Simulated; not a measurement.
# HfS3: equal strain of all cell vectors

The task here is to estimate one member of a computed series from the others.

Program: an electronic-structure code. Level of theory: DFT PBEsol, scalar-relativistic, plane waves, PAW. These are calculated values, not measurements.

2 further runs of the same task are left out: 2 set aside as unsound or not needed.

## The starting structure

Symmetry: P2_1/m, No. 11, monoclinic system. Conventional cell: a = 5.039 Å, b = 3.568 Å, c = 9.079 Å, α = 90.00°, β = 97.09°, γ = 90.00°. Hf (site symmetry m) is surrounded by 8 S at 2.57 to 2.67 Å. Around S (site symmetry m) lie 1 S at 2.09 Å and 2 Hf at 2.58 Å. S (site symmetry m) is surrounded by 4 Hf at 2.57 to 2.67 Å.

Structure file:

```xyz
8
Lattice="5.0390 0.0000 0.0000 0.0000 3.5680 0.0000 -1.1204 0.0000 9.0099" Properties=species:S:1:pos:R:3 pbc="T T T"
Hf    0.6993    2.6760    5.8802
Hf    3.2194    0.8920    3.1298
S     4.2651    2.6760    1.5908
S    -0.3465    0.8920    7.4192
S     0.6996    0.8920    4.0245
S     3.2190    2.6760    4.9855
S     1.7451    0.8920    7.4219
S     2.1735    2.6760    1.5880
```

It goes back to an entry of the Materials Project.

It is the result of an earlier relaxation at this level (volume 20.25 Å³/atom; gap on the mesh: 0.89 eV).

The first run:

File input.yaml:

```yaml
crystal:
  lattice:
    - [5.0389699969, 0.0, 0.0]
    - [0.0, 3.5680041946, 0.0]
    - [-1.1203579895, 0.0, 9.0099210078]
  atoms:
    - { symbol: Hf, position: [0.2838760217, 0.75, 0.6526329082] }
    - { symbol: Hf, position: [0.7161239783, 0.25, 0.3473670918] }
    - { symbol: S, position: [0.8856724828, 0.75, 0.1765573053] }
    - { symbol: S, position: [0.1143275172, 0.25, 0.8234426947] }
    - { symbol: S, position: [0.238155756, 0.25, 0.4466707247] }
    - { symbol: S, position: [0.761844244, 0.75, 0.5533292753] }
    - { symbol: S, position: [0.5294643704, 0.25, 0.8237465025] }
    - { symbol: S, position: [0.4705356296, 0.75, 0.1762534975] }
basis:
  ecutwfc: 420
kpoints:
  mp_grid: { grid: [6, 8, 4] }
hamiltonian:
  xc: pbesol
scf:
  occupations: { method: gaussian, width: 0.02 }
output:
  forces: true
  stress: true
  eigenvalues: true
```

On the command line:

```sh
$ dft run input.yaml --threads 2 --pin off --max-ram 5120MiB --backend cpu --events-out ev --progress --plain --runs-dir out
```

Among the steps run: Reference cell for the strains; Seeking the band edges; Strain -2.0 %; The gap over the whole zone at -2.0 %; At +2.0 %; Seeking the band edges at +2.0 %; The cell strained by -4.0 %; Band edges over the zone at -4.0 %; The cell strained by +4.0 %; Band edges over the zone at +4.0 %.

One of the session's tables, all rows but one given; the rest of the session is left out.

Lengths are those of the vectors of the cell that was run; stresses in GPa:

| strain (%) | ΔE (meV/atom) | a (Å) | b (Å) | c (Å) |
| --- | --- | --- | --- | --- |
| -4.0 | 45.0 | 4.837 | 3.425 | 8.716 |
| -2.0 | 10.1 | 4.938 | 3.497 | 8.898 |
| +0.0 | 0.0 | 5.039 | 3.568 | 9.079 |
| +2.0 | ? | ? | ? | ? |
| +4.0 | 30.4 | 5.241 | 3.711 | 9.442 |

**Question.** Estimate the row for strain (%) = +2.0.

Worked estimate for «ΔE (meV/atom)». A straight line through the neighbours (0.0, 0.0) and (4.0, 30.4) gives 0.0 + (30.4 − 0.0) × (2.0 − 0.0) / (4.0 − 0.0) = 15.2; a parabola fitted to 3 rows on both sides gives 6.8.

The run gave: ΔE (meV/atom): 8.3; a (Å): 5.140; b (Å): 3.639; c (Å): 9.261. In «ΔE (meV/atom)» the line misses by +6.9 and the parabola by -1.5.

ΔE is over the unstrained cell. Stress in GPa, positive in compression, on the Cartesian axes of the input.

Caveats from the session: Layers here are held mostly by dispersion, which this level lacks, so their spacing and the stiffness across them are unreliable there. Warnings in the runs' records: stress scf threshold loose.

Timing: 10 of the runs behind this (inputs of 8 atoms) took 5 to 90 s of wall time each (median 63 s), on 2 threads of AMD EPYC 9R45 (Zen 5) or Arm Neoverse V2. For example: PBEsol single point, 5 s; PBEsol relaxation (4 runs), 70 to 90 s each. This isn't a like-for-like benchmark. The hosts were shared with other jobs. The program was a development build.
